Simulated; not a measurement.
# PbIBr — I-127 nuclear quadrupole resonance

Cell: a computed structure from the Materials Project (it need not be an observed phase), atoms as given.

Space group Pnma (No. 62); a = 8.9572, b = 4.5184, c = 10.8795 Å.

| site | Wyckoff | site symmetry | x | y | z |
| --- | --- | --- | --- | --- | --- |
| Pb | 4c | .m. | 0.1491 | 0.7500 | 0.8459 |
| I | 4c | .m. | 0.9986 | 0.2500 | 0.6762 |
| Br | 4c | .m. | 0.3431 | 0.7500 | 0.5495 |

One atom of each set is listed.

Level of theory: DFT, r2SCAN, plane waves and PAW, scalar-relativistic, 500 eV cutoff, Γ-centred 3×6×3 k-points, Fermi–Dirac smearing 0.02 eV.

I-127: I = 5/2, Q = -688.2 mb (year-2017 value). Static lattice, zero field.

Task: At which frequencies do the I-127 NQR lines lie?

Result: For I = 5/2 and η = 0 the lines are 3|C_Q|/20 and twice that; η pulls their ratio below 2.

```
site  atoms  V_zz (10²¹ V/m²)  C_Q (MHz)     η  line frequencies (MHz)
   I      4             -27.3        454  0.00             68.2, 136.3
```

Without spin–orbit coupling the gradients at and beside I and Pb can be off by some per cent, at some sites by more. With these PAW files V_zz is typically within 2 to 3 % of all-electron values, but misses above 10 % occur on I.

Time and hardware: a run of the calculation behind this (12 atoms in its input) needed 1.8 min on one thread of Arm Neoverse V2. Launch command: `dft run input.yaml --threads 1 --pin off --max-ram 2560MiB --backend cpu --events-out ev --progress --plain --runs-dir out`. The host was shared, and the program was a development build.
